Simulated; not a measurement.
**SrFe₂As₂: frozen-core PAW against all-electron methods**

```xyz
5
Lattice="0.0000 2.7891 6.1482 2.7588 0.0000 6.1482 2.7588 2.7891 0.0000" Properties=species:S:1:pos:R:3 pbc="T T T"
Sr    0.0000    0.0000    0.0000
Fe    4.1381    4.1837    9.2224
Fe    1.3794    1.3946    3.0741
As    2.7588    2.7891    4.4415
As    2.7588    2.7891    7.8550
```

Atoms are numbered in the order listed.

Conventional cell: a = 5.518 Å, b = 5.578 Å, c = 12.296 Å, α = 90.00°, β = 90.00°, γ = 90.00°. Around Sr (atom 1) lie 8 As at 3.24 to 3.27 Å and 8 Fe at 3.65 Å. Fe (atom 2) has 4 As at 2.39 Å as nearest neighbours. As (atom 4) is surrounded by 4 Fe at 2.39 Å.

The cell comes from COD entry 9016523, which wasn't checked; take it as a given geometry.

The magnetic state is the one reached from the start moments; no search over orders was made, so it needn't be the ground state.

Methods: DFT, PBE, PAW with the program's default frozen-core files, scalar-relativistic; DFT, PBE, all-electron LAPW, scalar-relativistic.

For PAW: a Γ-centred 8×8×8 k mesh, Fermi–Dirac smearing of 0.03 eV, cutoff 420 eV, spin-polarised from start moments Fe2 3, Fe3 3 μB. LAPW targets a basis error of 1 meV/atom. The runs share mesh, smearing and spin set-up. Plane-wave (PAW) pressures include the program's estimate of the Pulay term.

Stress and pressure are positive in compression.

```json
{"method": "PAW", "moment of the cell (μB)": "0.00", "site moments (μB)": "Sr1 0.00, Fe2 -1.76, As4 0.00", "symmetry operations kept": "4", "pressure (GPa)": "-1.01"}
{"method": "LAPW", "moment of the cell (μB)": "1.17", "site moments (μB)": "Sr1 0.00, Fe2 0.63, As4 -0.04", "symmetry operations kept": "8", "pressure (GPa)": "-4.66"}
```

(1) Can the differences be read as the error of the PAW files?

Results:

(1) No. The runs ended on different magnetic or orbital states, as the moments or the symmetry kept show, so the differences mix the choice of state with the method.

Cost: of two timed runs behind this (inputs of 5 atoms), the shorter took 14 min of wall time and the longer 19 min, on 2 threads (processor not recorded). The program was a development build.
